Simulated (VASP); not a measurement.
The system is In2Pt.

```
CELL_PARAMETERS angstrom
0.00000 3.24347 3.24347
3.24347 0.00000 3.24347
3.24347 3.24347 0.00000
ATOMIC_POSITIONS crystal
In 0.25000 0.25000 0.25000
In 0.75000 0.75000 0.75000
Pt 0.00000 0.00000 0.00000
```

The cell comes from a database or a generator and needn't be the stable form of this composition.

| Quantity | Value |
| --- | --- |
| Program | VASP 6.6.1 |
| Task | relaxation of cell and atoms |
| Functional | PBE |
| Dispersion | D3(BJ) |
| Potentials or basis | VASP PAW PBE potentials, release 64 (In_d, Pt) |
| Cutoff | 600 eV |
| k mesh | 12 × 12 × 12 |
| Occupations | gaussian, width 0.1 eV |
| Spin | no spin polarisation |

At the start: pressure -3.7 GPa; volume 22.75 Å³/atom.

Task: How do energy, volume and symmetry change on relaxing?

Result: Over 3 steps the energy falls by 10.5 meV/atom and the volume is 21.87 Å³/atom (-3.8 %); space group Fm-3m (No. 225, to 0.05 Å).

Step by step:
```csv
step,energy change (eV),largest force (eV/Å),pressure (GPa),volume (Å³)
1,0.0000,0.0000,-3.68,68.24
2,-0.0012,0.0000,4.26,63.21
3,-0.0316,0.0000,0.00,65.62
```

Final structure:
```
CELL_PARAMETERS angstrom
0.00000 3.20131 3.20131
3.20131 0.00000 3.20131
3.20131 3.20131 0.00000
ATOMIC_POSITIONS crystal
In 0.25000 0.25000 0.25000
In 0.75000 0.75000 0.75000
Pt 0.00000 0.00000 0.00000
```

Caveat: pairwise dispersion overbinds metals, which lowers pressure and volume.

Time and hardware: the PBE+D3(BJ) cell relaxation behind this (3 atoms in its input) took 4.4 min of wall time on one MPI rank of Intel Xeon 6975P-C (Granite Rapids). The command was `mpirun -np 1 vasp_std > vasp.out`. The host was shared with other jobs.
